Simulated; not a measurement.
AgBr, DFT, PBEsol, all-electron LAPW, scalar-relativistic, run on 1 thread of Intel(R) Xeon(R) Platinum 8488C (Sapphire Rapids) on a shared host.

The cell is the one relaxed in the Materials Project (mp-1060967), not relaxed further here; entries there can be hypothetical. The listed cell was then made from it by scaling, straining or moving an atom.

Command: `dft run input.yaml --threads 1 --pin off --max-ram 3072MiB --backend cpu --events-out ev --progress --plain --runs-dir out`

```yaml
crystal:
  lattice:
    - [3.49594499, 0.0, 0.0]
    - [0.0, 3.49594499, 0.0]
    - [0.0, 0.0, 3.604067]
  atoms:
    - { symbol: Ag, position: [0.0, 0.0, 0.0] }
    - { symbol: Br, position: [0.5, 0.5, 0.5] }
kpoints:
  mp_grid: { grid: [10, 10, 10] }
  band_path:
    path:
      - [0.0, 0.0, 0.0]
      - [0.0, 0.5, 0.0]
      - [0.5, 0.5, 0.0]
      - [0.0, 0.0, 0.0]
      - [0.0, 0.0, 0.5]
      - [0.0, 0.5, 0.5]
      - [0.5, 0.5, 0.5]
      - [0.0, 0.0, 0.5]
      - [0.0, 0.5, 0.0]
    npoints: 5
scf:
  occupations: { method: fermi_dirac, width: 0.08 }
hamiltonian:
  xc: pbesol
  pseudopotentials: { kind: all_electron, lapw: { basis_error: 0.0005 } }
output:
  forces: true
  stress: true
  eigenvalues: true
```

**Question.** How large is the problem that the program sets up?

**Answer.** 126 irreducible k-points, 257 plane waves at Γ, 27 bands.

**Question.** Estimate the wall time and the peak memory.

**Answer.** 21 s of wall time for 9 SCF iterations, with a peak of 0.51 GiB. Times on shared machines scatter by tens of per cent.
